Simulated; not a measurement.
SnAu (Yuanjiangite):

```
CELL_PARAMETERS angstrom
4.31400 0.00000 0.00000
-2.15700 3.73603 0.00000
0.00000 0.00000 5.51200
ATOMIC_POSITIONS crystal
Au 0.00000 0.00000 0.50000
Au 0.00000 0.00000 0.00000
Sn 0.66667 0.33333 0.75000
Sn 0.33333 0.66667 0.25000
```

Base run:

- Program: an electronic-structure code
- Functional: RPBE
- Potentials or basis: built-in PAW
- Cutoff: 420 eV (not typed: the program's choice for these potentials)
- k mesh: 7 × 7 × 5
- Occupations: fermi-dirac, width 0.05 eV
- Spin: no spin polarisation

Its results: band gap on the k mesh none (metal or under the smearing width); pressure 9.0 GPa.

Task: The run is repeated on the same cell with these changes: functional from RPBE to BLYP. What comes out?

Result: Band gap on the k mesh none (metal or under the smearing width); pressure 13.7 GPa.

Caveats: spin-orbit coupling is left out, which moves the levels of the heavy elements; the PAW data sets come from PBE, with cores solved anew for the run's functional, which leaves a small shift of forces and pressure.

Wall times with 4 atoms in the input: RPBE band structure, 2.8 s; BLYP band structure, 3 s. They ran on 2 threads of AMD EPYC 9R45 (Zen 5). This isn't a like-for-like benchmark. The hosts were shared, and the program was a development build.
